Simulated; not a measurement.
Calculated field gradients at the nuclei for CaSeO3

The cell is a computed structure from the Materials Project (it need not be an observed phase), atoms as given.

```cif
data_CaSeO3
_symmetry_space_group_name_H-M 'Pnma'
_symmetry_Int_Tables_number 62
_cell_length_a 6.4288
_cell_length_b 8.3421
_cell_length_c 5.3883
_cell_angle_alpha 90.000
_cell_angle_beta 90.000
_cell_angle_gamma 90.000
loop_
_atom_site_label
_atom_site_type_symbol
_atom_site_symmetry_multiplicity
_atom_site_Wyckoff_symbol
_atom_site_fract_x
_atom_site_fract_y
_atom_site_fract_z
Ca Ca 4 b 0.5000 0.0000 0.0000
Se Se 4 c 0.0268 0.7500 0.0167
O9 O 4 c 0.4206 0.2500 0.2051
O10 O 8 d 0.1714 0.5921 0.1277
```

One atom of each set is listed.

Level of theory: DFT, r2SCAN, plane waves and PAW, scalar-relativistic, 500 eV cutoff, Γ-centred 4×3×4 k-points, Fermi–Dirac smearing 0.02 eV.

Conventions: |V_zz| ≥ |V_yy| ≥ |V_xx|, η = (V_xx − V_yy)/V_zz, C_Q = eQV_zz/h.

⁴³Ca: I = 7/2, Q = -40.80 mb; ¹⁷O: I = 5/2, Q = -25.58 mb. Quadrupole moments are those of Pyykkö's year-2017 table.

(1) What field gradients does the calculation give at each kind of site?

## Answers

(1) 

| site | atoms | first shell | V_xx, V_yy, V_zz (10²¹ V/m²) | η | C_Q (MHz) |
| --- | --- | --- | --- | --- | --- |
| Ca | 4 | 6 O at 2.35–2.41 Å | 0.38, 1.04, -1.42 | 0.47 | 1.40 |
| Se | 4 | 3 O at 1.71–1.72 Å | 16.60, 19.16, -35.8 | 0.07 | – |
| O9 | 4 | 1 Se at 1.71 Å; also 2 Ca at 2.41 Å | -5.33, -8.49, 13.83 | 0.23 | -8.55 |
| O10 | 8 | 1 Se at 1.72 Å; also 2 Ca at 2.35–2.41 Å | -5.65, -7.86, 13.52 | 0.16 | -8.36 |

At O9 and O10 V_zz points along its bond to Se (within 3°) in each case. At Se V_zz stands upright on the plane through its three neighbours (within 1°).

Se has no stable isotope with a ground-state quadrupole moment in the table, so no C_Q is given.

The largest force is 0.3 eV/Å, so the atoms aren't at the calculated equilibrium and relaxing them would move these values.

Time and hardware: the run behind this (20 atoms in its input) took 2 min of wall time on one thread of Arm Neoverse V1. Command: `dft run input.yaml --threads 1 --pin off --max-ram 2560MiB --backend cpu --events-out ev --progress --plain --runs-dir out`. The host was shared with other jobs. The program was a development build.
